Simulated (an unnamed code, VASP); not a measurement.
# One calculation of Cr, two programs

File INCAR:

```
  ALGO = Fast
  EDIFF = 1E-6
  ENCUT = 520
  GGA = PE
  ISIF = 2
  ISMEAR = 0
  LASPH = True
  LCHARG = False
  LREAL = False
  LWAVE = False
  NBANDS = 12
  NELM = 100
  PREC = Accurate
  SIGMA = 0.15
```

KPOINTS

```
k-points
0
Gamma
  24 24 24
```

File POSCAR:

```
Cr
1.0
   -1.4996280000      1.4996280000      1.4996280000
    1.4996280000     -1.4996280000      1.4996280000
    1.4996280000      1.4996280000     -1.4996280000
Cr
1
Direct
    0.0000000000      0.0000000000      0.0000000000
```

Input for the unnamed code:

```yaml
crystal:
  lattice:
    - [-1.499628, 1.499628, 1.499628]
    - [1.499628, -1.499628, 1.499628]
    - [1.499628, 1.499628, -1.499628]
  atoms:
    - { symbol: Cr, position: [0.0, 0.0, 0.0] }
basis:
  ecutwfc: 420
kpoints:
  mp_grid: { grid: [24, 24, 24] }
hamiltonian:
  xc: pbe
scf:
  occupations: { method: gaussian, width: 0.15 }
output:
  forces: true
  stress: true
  eigenvalues: true
```

Change from the starting cell: strain +0.040 along x and y, +0.040 along z, atoms carried along.

Alike in both runs: task single point; functional PBE; k mesh 24 × 24 × 24; occupations gaussian, width 0.15 eV; no spin polarisation.

|  | VASP | unnamed code |
| --- | --- | --- |
| version | VASP 6.6.1 | unnamed code |
| potentials or method | VASP PAW PBE potentials, release 64 (Cr_pv) | scalar-relativistic, plane waves, PAW |
| plane-wave cutoff (eV) | 520 | 420 |
| valence electrons in the cell | 12 | 14 |

The unnamed code gave:

```
gap on the k mesh at the Fermi level (eV) : none
pressure (GPa)                            : -28.7
```

Question: What did VASP give for the same quantities?

Answer: gap on the k mesh at the Fermi level (eV): none; pressure (GPa): -28.8.

A gap of «none» marks a metal or a gap that the smearing closes. With one functional, cell and mesh, what is left measures potentials, basis and numerics. The two sets of potentials don't hold the same shells in valence.

Caveats: so large a pressure means that the cell lies far from this level's equilibrium, or that cutoff or potentials fall short (VASP); the run has no spin polarisation. Spin polarisation is off, so any magnetic state and its effect on volume and gap are missing.

Time and hardware:

|  | unnamed code | VASP |
| --- | --- | --- |
| wall time | 2.7 s | not given |
| run on | 1 thread | 1 core |
| processor | Arm Neoverse V2 | Intel Xeon 6975P-C (Granite Rapids) |
| launch command | `dft run input.yaml --threads 1 --pin off --max-ram 2560MiB --backend cpu --events-out ev --progress --plain --runs-dir out` | `mpirun -np 1 vasp_std > vasp.out` |

Each run was timed once on a host shared with other jobs, which can slow it. A run may also have computed things that aren't shown. The unnamed code was a development build.
